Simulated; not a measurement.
Working through a conversion between chain and input file of MnNiO₂, space group P4/mmm

With the program, Python API.

Input file `mnnio2.vasp`:
```text
MnNiO2
1.0
   3.09443700    0.00000000    0.00000000
   0.00000000    3.09443700    0.00000000
   0.00000000    0.00000000    4.37408700
Mn Ni O
1 1 2
Direct
   0.50000000    0.50000000    0.50000000
   0.00000000    0.00000000    0.00000000
   0.50000000    0.50000000    0.00000000
   0.00000000    0.00000000    0.50000000
```

Run as a notebook:

**Cell 1**
```python
from pathlib import Path

import dft
from ase.io import read
```

**Cell 2**
```python
atoms = read("mnnio2.vasp", format="vasp")
cell = dft.Crystal.from_ase(atoms).moments(Mn=4, Ni=1.5)

cell.resolved().tree()["lattice"]
```
Output:
```text
((3.094437, 0.0, 0.0), (0.0, 3.094437, 0.0), (0.0, 0.0, 4.374087))
```

**Cell 3**
```python
job = (
    cell.calculation()
    .functional("pbesol", dispersion="D3(BJ)")
    .kpoints(6, 6, 4, center="monkhorst-pack")
    .occupations("Gaussian")
    .spin("collinear")
    .hubbard("Mn", "d", u_eff=2.0)
    .hubbard("Ni", "d", u_eff=4.0)
    .scf(max_iterations=80)
)
Path("written.yaml").write_text(job.to_yaml())
back = dft.Calculation.from_yaml("written.yaml")
print(back.to_python())
print("same input:", back.to_yaml() == job.to_yaml())
```
Output:
```text
(
    az.Lattice.of(((3.094437, 0.0, 0.0), (0.0, 3.094437, 0.0), (0.0, 0.0, 4.374087)))
    .atom("Mn", (0.5, 0.5, 0.5))
    .atom("Ni", (0.0, 0.0, 0.0))
    .atom("O", (0.5, 0.5, 0.0))
    .atom("O", (0.0, 0.0, 0.5))
    .moments({"Mn": 4.0, "Ni": 1.5})
    .calculation()
    .kpoints(6, 6, 4, shift=(0.5, 0.5, 0.5))
    .functional("pbesol", dispersion="d3bj")
    .hubbard("Mn", "d", u_eff=2.0)
    .hubbard("Ni", "d", u_eff=4.0)
    .spin("collinear")
    .scf(max_iterations=80)
    .occupations(method="gaussian")
)

same input: True
```

`written.yaml`, as written:
```yaml
crystal:
  lattice:
    - [3.094437, 0.0, 0.0]
    - [0.0, 3.094437, 0.0]
    - [0.0, 0.0, 4.374087]
  atoms:
    - { symbol: Mn, position: [0.5, 0.5, 0.5] }
    - { symbol: Ni, position: [0.0, 0.0, 0.0] }
    - { symbol: O, position: [0.5, 0.5, 0.0] }
    - { symbol: O, position: [0.0, 0.0, 0.5] }
kpoints:
  mp_grid:
    grid: [6, 6, 4]
    shift: [0.5, 0.5, 0.5]
hamiltonian:
  xc: pbesol
  dispersion: d3bj
  hubbard:
    - { species: Mn, l: d, u_eff: 2.0 }
    - { species: Ni, l: d, u_eff: 4.0 }
magnetization:
  spin_polarized: true
  per_species:
    Mn: 4.0
    Ni: 1.5
scf:
  max_iter: 80
  occupations:
    method: gaussian
```

The input is only written out: it wasn't run, and its settings aren't tested. The structure comes from a database and needn't be a stable phase.

The run behind this (4 atoms in its input) took 0.9 s of wall time on one thread of Arm Neoverse V1. The host was shared with other jobs. The program was a development build.
